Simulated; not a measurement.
# GaN: symmetry broken, then relaxed

These are results of an electronic-structure code, DFT PBE, scalar-relativistic, plane waves, PAW, not measurements. Cutoff 420 eV, Γ-centred 12×12×2 k-points, Gaussian smearing of 0.05 eV. No spin polarisation. Energies are free energies at this smearing, counted from the undisturbed cell; pressure is positive in compression.

Reference structure (relaxed at this level):

```yaml
crystal:
  lattice:
    - [3.21843, 0.00000, 0.00000]
    - [-1.60921, 2.78724, 0.00000]
    - [0.00000, 0.00000, 10.48606]
  atoms:
    - { symbol: Ga, position: [0.33333, 0.66667, 0.49957] }
    - { symbol: Ga, position: [0.33333, 0.66667, 0.99957] }
    - { symbol: Ga, position: [0.66667, 0.33333, 0.24957] }
    - { symbol: Ga, position: [0.66667, 0.33333, 0.74957] }
    - { symbol: N, position: [0.33333, 0.66667, 0.18793] }
    - { symbol: N, position: [0.33333, 0.66667, 0.68793] }
    - { symbol: N, position: [0.66667, 0.33333, 0.43793] }
    - { symbol: N, position: [0.66667, 0.33333, 0.93793] }
```

The atoms are displaced (Å, in the unstrained cell):

```tsv
atom	ux	uy	uz
Ga1	-0.617	-0.357	0.060
Ga2	0.617	0.357	-0.060
Ga3	-0.007	-0.502	-0.838
Ga4	0.007	0.502	0.838
N5	0.573	0.142	0.393
N6	-0.573	-0.142	-0.393
N7	-0.269	-0.162	-0.183
N8	0.269	0.162	0.183
```

The atoms are then relaxed in that fixed cell.

**Question.** Does the relaxation return to the undisturbed structure?

**Answer.** Yes (up to a choice of domain or origin): same space group and volume, and an energy 0.0 meV/atom from it. The disturbance itself cost 3034.6 meV/atom. The final space group reads P6_3mc (tolerance 0.05 Å) and the volume changes by 0.00 %.

Final structure:

```yaml
crystal:
  lattice:
    - [3.21843, 0.00000, 0.00000]
    - [-1.60921, 2.78724, 0.00000]
    - [0.00000, 0.00000, 10.48606]
  atoms:
    - { symbol: Ga, position: [0.33317, 0.66661, 0.49957] }
    - { symbol: Ga, position: [0.33349, 0.66671, 0.99957] }
    - { symbol: Ga, position: [0.66666, 0.33325, 0.24957] }
    - { symbol: Ga, position: [0.66668, 0.33342, 0.74957] }
    - { symbol: N, position: [0.33334, 0.66659, 0.18793] }
    - { symbol: N, position: [0.33334, 0.66675, 0.68793] }
    - { symbol: N, position: [0.66651, 0.33327, 0.43793] }
    - { symbol: N, position: [0.66682, 0.33339, 0.93793] }
```

The relaxation, step by step (energy from the first step):

```tsv
step	ΔE (meV/atom)	largest force component (eV/Å)	pressure (GPa)
1	0.0	37.883	n/a
2	-1149.7	17.874	n/a
3	-1751.2	7.444	n/a
4	-2130.2	4.073	n/a
5	-2498.3	3.813	n/a
6	-2797.5	3.743	n/a
7	-2989.7	1.740	n/a
8	-3034.5	0.021	n/a
9	-3034.5	0.021	n/a
10	-3034.6	0.001	n/a
```

Cost: 3 runs of about 11 core-minutes in all, on Oxide Virtual Turin-like Processor (Zen 5) (shared hosts).